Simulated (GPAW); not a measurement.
# NbTe2 (P-3m1) in GPAW: further runs

One crystal, NbTe2, is run at these levels: PBEsol; tasks: relaxation of cell and atoms.

Program: GPAW 26.7.0. These are calculated values, not measurements. Logs are shortened: lines on timing, memory, paths and dates and some standing lists are left out, and cuts for length are marked. The log counts tension as positive stress, the text compression.

**1. The structure**

The structure is trigonal, space group P-3m1 (No. 164). Conventional cell: a = 3.720 Å, b = 3.720 Å, c = 7.148 Å, α = 90.00°, β = 90.00°, γ = 120.00°. Te (site symmetry 3m) is surrounded by 3 Nb at 2.81 Å. Nb (site symmetry -3m) is surrounded by 6 Te at 2.81 Å.

Measurements of this composition are mostly on another form, of space group No. 12.

**2. Relaxation of cell and atoms, PBEsol**

The input, run.py:

```python
from ase import Atoms
from ase.filters import FrechetCellFilter
from ase.io import write
from ase.optimize import BFGS
from gpaw import GPAW, PW, setup_paths

setup_paths.insert(0, '.')

atoms = Atoms(['Te', 'Te', 'Nb'],
              cell=[[3.7204640793, 0.0, 0.0],
                    [-1.8602320396, 3.2220164065, 0.0],
                    [0.0, 0.0, 7.1482664684]],
              scaled_positions=[[0.3333333333, 0.6666666667, 0.25436777],
                                [0.6666666667, 0.3333333333, 0.74563223],
                                [0.0, 0.0, 0.0]],
              pbc=True)

calc = GPAW(mode=PW(600),
            xc='PBEsol',
            kpts={'size': (6, 6, 3), 'gamma': True},
            occupations={'name': 'fermi-dirac', 'width': 0.05},
            nbands=25,
            convergence={'density': 1e-05, 'forces': 0.0001},
            maxiter=150,
            txt='gpaw.txt')
atoms.calc = calc
opt = BFGS(FrechetCellFilter(atoms), trajectory='relax.traj', logfile='-')
done = opt.run(fmax=0.02, steps=60)
calc.write('gs.gpw')
write('result.traj', atoms)
print('Converged:', done)
print('Cell:', atoms.cell.cellpar().round(4))
print('Volume:', round(atoms.get_volume(), 4))
print(atoms.get_scaled_positions().round(5))
```

Potentials or basis: PAW data sets generated in the run's folder for this functional, pw.

On the command line:

```sh
$ gpaw-setup -f PBEsol Nb Te
$ OMP_NUM_THREADS=1 python run.py
```

gpaw.txt:

```text
__  _  _
 | _ |_)|_||  |
 |__||  | ||/\| - 26.7.0

Input parameters:
  mode=PW(ecut=600.0),
  convergence={'density': 1e-05, 'forces': 0.0001},
  kpts=MonkhorstPack(size=(6, 6, 3), gamma=True),
  maxiter=150,
  nbands=25,
  occupations=Occupations(name='fermi-dirac', width=0.05),
  xc=XC(name='PBEsol')

Diagonalizing LCAO Hamiltonian
Converting LCAO to pw mode

            Te

        Te

       Nb

Atoms  # Å, Bohr magnetons
|   | symbol |         x |        y |        z |    initial magnetic moments |
|---|--------|-----------|----------|----------|-----------------------------|
| 0 |     Te | -0.000000 | 2.148011 | 1.818289 | ( 0.0000,  0.0000,  0.0000) |
| 1 |     Te |  1.860232 | 1.074005 | 5.329978 | ( 0.0000,  0.0000,  0.0000) |
| 2 |     Nb |  0.000000 | 0.000000 | 0.000000 | ( 0.0000,  0.0000,  0.0000) |

Unit cell  # Å
| periodic |         x |        y |        z |  lengths |     angles |
|----------|-----------|----------|----------|----------|------------|
|      yes |  3.720464 | 0.000000 | 0.000000 | 3.720464 |  90.000000 |
|      yes | -1.860232 | 3.222016 | 0.000000 | 3.720464 |  90.000000 |
|      yes |  0.000000 | 0.000000 | 7.148266 | 7.148266 | 120.000000 |

Number of symmetries: 12
Symmetry operations  # r_c * U_cc + t_c -> r_c
|    | kind |            matrix            |
|----|------|------------------------------|
|  0 |  σ   |  1, 1, 0,  0,-1, 0,  0, 0, 1 |
|  1 |  S6  |  1, 1, 0, -1, 0, 0,  0, 0,-1 |
|  2 |  E   |  1, 0, 0,  0, 1, 0,  0, 0, 1 |
|  3 |  C2  |  1, 0, 0, -1,-1, 0,  0, 0,-1 |
|  4 |  C2  |  0, 1, 0,  1, 0, 0,  0, 0,-1 |
|  5 |  C3  |  0, 1, 0, -1,-1, 0,  0, 0, 1 |
|  6 |  S6  |  0,-1, 0,  1, 1, 0,  0, 0,-1 |
|  7 |  σ   |  0,-1, 0, -1, 0, 0,  0, 0, 1 |
|  8 |  σ   | -1, 0, 0,  1, 1, 0,  0, 0, 1 |
|  9 |  i   | -1, 0, 0,  0,-1, 0,  0, 0,-1 |
| 10 |  C3  | -1,-1, 0,  1, 0, 0,  0, 0, 1 |
| 11 |  C2  | -1,-1, 0,  0, 1, 0,  0, 0,-1 |
[... 447 lines left out ...]
Forces  # eV/Ang
|        x |        y |        z |
|----------|----------|----------|
| -0.00000 | -0.00000 | -0.05538 |  # Te   0
|  0.00000 |  0.00000 |  0.05538 |  # Te   1
|  0.00000 |  0.00000 |  0.00000 |  # Nb   2

Interpolating wave functions to new cell

            Te

        Te

       Nb

Atoms  # Å, Bohr magnetons
|   | symbol |         x |        y |         z |    initial magnetic moments |
|---|--------|-----------|----------|-----------|-----------------------------|
| 0 |     Te | -0.000000 | 2.106591 |  1.791722 | ( 0.0000,  0.0000,  0.0000) |
| 1 |     Te |  1.824362 | 1.053296 |  5.279667 | ( 0.0000,  0.0000,  0.0000) |
| 2 |     Nb | -0.000000 | 0.000000 | -0.000000 | ( 0.0000,  0.0000,  0.0000) |

Unit cell  # Å
| periodic |         x |         y |         z |  lengths |     angles |
|----------|-----------|-----------|-----------|----------|------------|
|      yes |  3.648723 |  0.000000 | -0.000000 | 3.648723 |  90.000000 |
|      yes | -1.824362 |  3.159887 |  0.000000 | 3.648723 |  90.000000 |
|      yes | -0.000000 | -0.000000 |  7.071389 | 7.071389 | 120.000000 |

Number of symmetries: 12
Symmetry operations  # r_c * U_cc + t_c -> r_c
|    | kind |            matrix            |
|----|------|------------------------------|
|  0 |  σ   |  1, 1, 0,  0,-1, 0,  0, 0, 1 |
|  1 |  S6  |  1, 1, 0, -1, 0, 0,  0, 0,-1 |
|  2 |  E   |  1, 0, 0,  0, 1, 0,  0, 0, 1 |
|  3 |  C2  |  1, 0, 0, -1,-1, 0,  0, 0,-1 |
|  4 |  C2  |  0, 1, 0,  1, 0, 0,  0, 0,-1 |
|  5 |  C3  |  0, 1, 0, -1,-1, 0,  0, 0, 1 |
|  6 |  S6  |  0,-1, 0,  1, 1, 0,  0, 0,-1 |
|  7 |  σ   |  0,-1, 0, -1, 0, 0,  0, 0, 1 |
|  8 |  σ   | -1, 0, 0,  1, 1, 0,  0, 0, 1 |
|  9 |  i   | -1, 0, 0,  0,-1, 0,  0, 0,-1 |
| 10 |  C3  | -1,-1, 0,  1, 0, 0,  0, 0, 1 |
| 11 |  C2  | -1,-1, 0,  0, 1, 0,  0, 0,-1 |
[... 202 lines left out ...]
Forces  # eV/Ang
|        x |        y |        z |
|----------|----------|----------|
|  0.00000 |  0.00000 |  0.42796 |  # Te   0
| -0.00000 |  0.00000 | -0.42796 |  # Te   1
|  0.00000 | -0.00000 |  0.00000 |  # Nb   2

Interpolating wave functions to new cell

[... 46 lines left out ...]
|iter:   9| |  -19.620902c| -6.88 | -3.78 |      |
|iter:  10| |  -19.620902c| -8.19c| -4.49 |      |
|iter:  11| |  -19.620902c| -8.58c| -5.16c|      |
|iter:  12| |  -19.620902c| -9.23c| -6.00c|-3.82 |
|iter:  13| |  -19.620902c| -9.72c| -6.69c|-5.79c|

Converged in 13 steps
Energy contributions relative to reference atoms: (reference = -473272.429155)

Energy contributions:
  Kinetic:          18.273074
  Coulomb:         -22.011005
  Zero:              0.141589
  External:          0.000000
  Xc:              -16.016874
  Entropy:          -0.015373
  Spinorbit:         0.000000
  ----------------------------
  Free energy:     -19.628589
  Extrapolated:    -19.620902

dipole moment: (-6.549068, -11.343318, -25.972819)  # |e|*Ang
[... 771 lines left out ...]
Forces  # eV/Ang
|        x |        y |        z |
|----------|----------|----------|
|  0.00000 | -0.00000 |  0.09090 |  # Te   0
| -0.00000 |  0.00000 | -0.09090 |  # Te   1
|  0.00000 | -0.00000 |  0.00000 |  # Nb   2

Interpolating wave functions to new cell

            Te

         Te

       Nb

Atoms  # Å, Bohr magnetons
|   | symbol |         x |         y |         z |    initial magnetic moments |
|---|--------|-----------|-----------|-----------|-----------------------------|
| 0 |     Te | -0.000000 |  2.092914 |  1.826955 | ( 0.0000,  0.0000,  0.0000) |
| 1 |     Te |  1.812517 |  1.046457 |  5.039923 | ( 0.0000,  0.0000,  0.0000) |
| 2 |     Nb | -0.000000 | -0.000000 | -0.000000 | ( 0.0000,  0.0000,  0.0000) |

Unit cell  # Å
| periodic |         x |         y |         z |  lengths |     angles |
|----------|-----------|-----------|-----------|----------|------------|
|      yes |  3.625034 |  0.000000 | -0.000000 | 3.625034 |  90.000000 |
|      yes | -1.812517 |  3.139371 | -0.000000 | 3.625034 |  90.000000 |
|      yes | -0.000000 | -0.000000 |  6.866879 | 6.866879 | 120.000000 |

Number of symmetries: 12
Symmetry operations  # r_c * U_cc + t_c -> r_c
|    | kind |            matrix            |
|----|------|------------------------------|
|  0 |  σ   |  1, 1, 0,  0,-1, 0,  0, 0, 1 |
|  1 |  S6  |  1, 1, 0, -1, 0, 0,  0, 0,-1 |
|  2 |  E   |  1, 0, 0,  0, 1, 0,  0, 0, 1 |
|  3 |  C2  |  1, 0, 0, -1,-1, 0,  0, 0,-1 |
|  4 |  C2  |  0, 1, 0,  1, 0, 0,  0, 0,-1 |
|  5 |  C3  |  0, 1, 0, -1,-1, 0,  0, 0, 1 |
|  6 |  S6  |  0,-1, 0,  1, 1, 0,  0, 0,-1 |
|  7 |  σ   |  0,-1, 0, -1, 0, 0,  0, 0, 1 |
|  8 |  σ   | -1, 0, 0,  1, 1, 0,  0, 0, 1 |
|  9 |  i   | -1, 0, 0,  0,-1, 0,  0, 0,-1 |
| 10 |  C3  | -1,-1, 0,  1, 0, 0,  0, 0, 1 |
| 11 |  C2  | -1,-1, 0,  0, 1, 0,  0, 0,-1 |
[... 202 lines left out ...]
Forces  # eV/Ang
|        x |        y |        z |
|----------|----------|----------|
| -0.00000 | -0.00000 |  0.10217 |  # Te   0
|  0.00000 |  0.00000 | -0.10217 |  # Te   1
| -0.00000 | -0.00000 |  0.00000 |  # Nb   2

Interpolating wave functions to new cell

            Te

         Te

       Nb

Atoms  # Å, Bohr magnetons
|   | symbol |         x |         y |         z |    initial magnetic moments |
|---|--------|-----------|-----------|-----------|-----------------------------|
| 0 |     Te | -0.000000 |  2.096313 |  1.821970 | ( 0.0000,  0.0000,  0.0000) |
| 1 |     Te |  1.815460 |  1.048156 |  4.890337 | ( 0.0000,  0.0000,  0.0000) |
| 2 |     Nb |  0.000000 | -0.000000 | -0.000000 | ( 0.0000,  0.0000,  0.0000) |

Unit cell  # Å
| periodic |         x |         y |         z |  lengths |     angles |
|----------|-----------|-----------|-----------|----------|------------|
|      yes |  3.630920 |  0.000000 | -0.000000 | 3.630920 |  90.000000 |
|      yes | -1.815460 |  3.144469 | -0.000000 | 3.630920 |  90.000000 |
|      yes | -0.000000 | -0.000000 |  6.712307 | 6.712307 | 120.000000 |

Number of symmetries: 12
Symmetry operations  # r_c * U_cc + t_c -> r_c
|    | kind |            matrix            |
|----|------|------------------------------|
|  0 |  σ   |  1, 1, 0,  0,-1, 0,  0, 0, 1 |
|  1 |  S6  |  1, 1, 0, -1, 0, 0,  0, 0,-1 |
|  2 |  E   |  1, 0, 0,  0, 1, 0,  0, 0, 1 |
|  3 |  C2  |  1, 0, 0, -1,-1, 0,  0, 0,-1 |
|  4 |  C2  |  0, 1, 0,  1, 0, 0,  0, 0,-1 |
|  5 |  C3  |  0, 1, 0, -1,-1, 0,  0, 0, 1 |
|  6 |  S6  |  0,-1, 0,  1, 1, 0,  0, 0,-1 |
|  7 |  σ   |  0,-1, 0, -1, 0, 0,  0, 0, 1 |
|  8 |  σ   | -1, 0, 0,  1, 1, 0,  0, 0, 1 |
|  9 |  i   | -1, 0, 0,  0,-1, 0,  0, 0,-1 |
| 10 |  C3  | -1,-1, 0,  1, 0, 0,  0, 0, 1 |
| 11 |  C2  | -1,-1, 0,  0, 1, 0,  0, 0,-1 |
[... 685 lines left out ...]
Stress tensor  # eV/Ang^3
|         x |         y |        z |
|-----------|-----------|----------|
| -0.000042 |  0.000000 | 0.000000 |
|  0.000000 | -0.000042 | 0.000000 |
|  0.000000 |  0.000000 | 0.000079 |

Forces  # eV/Ang
|        x |        y |        z |
|----------|----------|----------|
|  0.00000 |  0.00000 | -0.00098 |  # Te   0
| -0.00000 | -0.00000 |  0.00098 |  # Te   1
|  0.00000 |  0.00000 |  0.00000 |  # Nb   2

# Writing to gs.gpw (mode='')
```

It took 3 min on 1 thread of AMD EPYC 7R13 (Zen 3), shared host; peak memory 0.26 GiB.

What came out:

```yaml
Free_energy: -19.6496 eV
Relaxed_volume: 25.25 Å³/atom
Relaxed_cell: a = 3.607 Å, b = 3.607 Å, c = 6.721 Å, α = 90.00°, β = 90.00°, γ = 120.00°
Space_group_after_relaxing_to_0.05_Å: P-3m1 (No. 164)
Energy_gained_by_relaxing: 38.0 meV/atom
Ionic_steps: 12
Pressure_after_relaxing: 0.0 GPa
Band_gap_on_the_k_mesh: none (metal or under the smearing width)
```

Step by step:
| step | energy change (eV) | largest force (eV/Å) | pressure (GPa) | volume (Å³) |
| --- | --- | --- | --- | --- |
| 1 | 0.0000 | 0.1899 | -3.99 | 85.69 |
| 2 | -0.0210 | 0.0554 | -3.19 | 84.82 |
| 3 | -0.0586 | 0.4280 | -0.01 | 81.53 |
| 4 | -0.0646 | 0.4051 | 0.06 | 81.19 |
| 5 | -0.0930 | 0.0386 | -0.07 | 78.68 |
| 6 | -0.0934 | 0.0548 | -0.16 | 78.90 |
| 7 | -0.0944 | 0.0672 | -0.26 | 79.02 |
| 8 | -0.0982 | 0.0909 | -0.46 | 78.95 |
| 9 | -0.1046 | 0.1022 | -0.58 | 78.15 |
| 10 | -0.1103 | 0.0705 | -0.39 | 76.64 |
| 11 | -0.1129 | 0.0278 | -0.14 | 75.96 |
| 12 | -0.1139 | 0.0010 | 0.00 | 75.75 |

Final structure:
```
Te Nb
1.0
     3.60740    0.00000    0.00000
    -1.80370    3.12410    0.00000
     0.00000    0.00000    6.72140
Te Nb
2 1
Direct
  0.33333 0.66667 0.27328
  0.66667 0.33333 0.72672
  0.00000 0.00000 0.00000
```

Caveat: the real-space grid changes only in steps as the cell moves; this functional lacks dispersion, which binds the layers, so the pressure and a relaxed spacing across them are unreliable.

(Continued in part 2 of 2.)
